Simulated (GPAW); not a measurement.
Crystal: Li2Se.

```
CELL_PARAMETERS angstrom
0.00000 3.00250 3.00250
3.00250 0.00000 3.00250
3.00250 3.00250 0.00000
ATOMIC_POSITIONS crystal
Se 0.00000 0.00000 0.00000
Li 0.75000 0.75000 0.75000
Li 0.25000 0.25000 0.25000
```

```yaml
Program: GPAW 26.7.0
Task: relaxation of cell and atoms
Functional: PBEsol
Dispersion: D4
Potentials_or_basis: PAW data sets generated in the run's folder for this functional
Cutoff: 800 eV
Basis: pw
k_mesh: 8 × 8 × 8
Occupations: fermi-dirac, width 0.05 eV
Spin: no spin polarisation
```

At the start: pressure -1.4 GPa; volume 18.05 Å³/atom.

Problem. How do energy, volume and symmetry change on relaxing?

Solution. Over 3 steps the energy falls by 3.5 meV/atom and the volume is 17.26 Å³/atom (-4.4 %); space group Fm-3m (No. 225, to 0.05 Å).

The path:
```tsv
step	energy change (eV)	largest force (eV/Å)	pressure (GPa)	volume (Å³)
1	0.0000	0.0000	-1.44	54.14
2	-0.0011	0.0000	-1.37	54.01
3	-0.0105	0.0000	0.06	51.77
```

Final structure:
```cif
data_structure
_symmetry_space_group_name_H-M 'P 1'
_symmetry_Int_Tables_number 1
_cell_length_a 4.1834
_cell_length_b 4.1834
_cell_length_c 4.1834
_cell_angle_alpha 60.000
_cell_angle_beta 60.000
_cell_angle_gamma 60.000
_cell_volume 51.77
loop_
_atom_site_label
_atom_site_type_symbol
_atom_site_fract_x
_atom_site_fract_y
_atom_site_fract_z
_atom_site_occupancy
Se1 Se 0.00000 0.00000 0.00000 1
Li1 Li 0.75000 0.75000 0.75000 1
Li2 Li 0.25000 0.25000 0.25000 1
```

Caveat: the real-space grid changes only in steps as the cell moves.

The PBEsol+D4 cell relaxation behind this (3 atoms in its input) took 1.7 min (wall time) on one thread of Arm Neoverse V1. The host was shared with other jobs, which can slow a run.
